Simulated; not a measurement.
# NaHF2: the cost of one run

Program: an electronic-structure code. Level of theory: DFT PBE, with the methods named in each step. These are calculated values, not measurements.

## (1) The system as given

The structure is trigonal, space group R-3m (No. 166). The conventional cell has a = 3.474 Å, b = 3.474 Å, c = 13.750 Å, α = 90.00°, β = 90.00°, γ = 120.00°. Na (site symmetry -3m) has 6 F at 2.32 Å as nearest neighbours. H (site symmetry -3m) is surrounded by 2 F at 1.13 Å. F (site symmetry 3m) has 1 H at 1.13 Å as nearest neighbours.

Structure file:

```cif
data_structure
_symmetry_space_group_name_H-M 'R-3m:H'
_symmetry_Int_Tables_number 166
_cell_length_a 3.4740
_cell_length_b 3.4740
_cell_length_c 13.7500
_cell_angle_alpha 90.000
_cell_angle_beta 90.000
_cell_angle_gamma 120.000
_cell_volume 143.71
loop_
_atom_site_label
_atom_site_type_symbol
_atom_site_symmetry_multiplicity
_atom_site_Wyckoff_symbol
_atom_site_fract_x
_atom_site_fract_y
_atom_site_fract_z
_atom_site_occupancy
Na1 Na 3 a 0.00000 0.00000 0.00000 1
H1 H 3 b 0.66667 0.33333 0.83333 1
F1 F 6 c 0.66667 0.33333 0.75093 1
```

The file gives the conventional cell by its symmetry; the runs use the cell typed in the input.

Atoms are numbered in the order of the input: Na1, H2, F3, F4.

## (2) Shortest bond scaled by 1, PAW

input.yaml reads:

```yaml
crystal:
  lattice:
    - [1.737, 1.0028574176, 4.5833333333]
    - [-1.737, 1.0028574176, 4.5833333333]
    - [0.0, -2.0057148352, 4.5833333333]
  atoms:
    - { symbol: Na, position: [0.0, 0.0, 0.0] }
    - { symbol: H, position: [0.5, 0.5, 0.5] }
    - { symbol: F, position: [0.4176, 0.4176, 0.4176] }
    - { symbol: F, position: [0.5824, 0.5824, 0.5824] }
kpoints:
  mp_grid: { grid: [7, 7, 7] }
scf:
  occupations: { method: fermi_dirac, width: 0.03 }
hamiltonian:
  xc: pbe
  pseudopotentials: { kind: paw }
output:
  forces: true
  stress: true
  eigenvalues: true
  efg: { contact_densities: true }
  populations: true
```

Command:

```console
$ dft run input.yaml --threads 1 --pin off --max-ram 3072MiB --backend cpu --events-out ev --progress --plain --runs-dir out
```

What time and memory should one allow on 1 thread of Arm Neoverse V1, shared host?

About 2.9 s, with a peak of 0.33 GiB.
